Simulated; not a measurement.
## ZnIn$_{3}$: energy along a strain

ZnIn$_{3}$, Fm-3m, a = 7.377 Å. The structure is a Materials Project entry; whether it is the stable form wasn't checked. The program: PBE, PAW, 420 eV, Γ-centred 12×12×12 mesh on 4 atoms, Gaussian smearing 0.15 eV; no spin polarisation. Cell vectors (Å): 0.000 3.689 3.689; 3.689 0.000 3.689; 3.689 3.689 0.000. The cell is strained by x per cent times the pattern (1 -1 0 0 0 0) in the order xx yy zz yz xz xy (engineering shears), with fractional coordinates held. y is the free energy over the start, V0 = 25.093 Å³/atom. Symmetry makes y even in x.

```tsv
x (%)	y (meV/atom)
-4.00	-0.10
-2.00	-0.20
0.00	0.00
0.50	-0.03
1.00	-0.09
1.50	-0.16
2.50	-0.19
3.00	-0.15
3.50	?
```

Task: Fit y = c2 x² + c4 x⁴ to the other rows, get the stiffness along the pattern, and predict the missing energy.

Result: Least squares on the rows shown. y = −0.04919 x² + 0.002758 x⁴. The clamped-ion stiffness p·C·p = 2 × -0.4919 eV × 160.2 / 25.093 Å³ = -6.3 GPa. With a term in x⁶ added, the coefficient of x² becomes -0.09523, 94 % more, which shows how far this figure hangs on the form. At x = 3.50 the fit asked for gives -0.19 meV/atom. The run gave -0.11 meV/atom, so the fit is 0.08 meV/atom too low, within twice the rms miss on the fitted rows (0.04 meV/atom): the form describes this series only roughly.

Cost: 9 runs of about 3.2 core-minutes in all, on Intel Xeon 6975P-C (Granite Rapids) (shared hosts).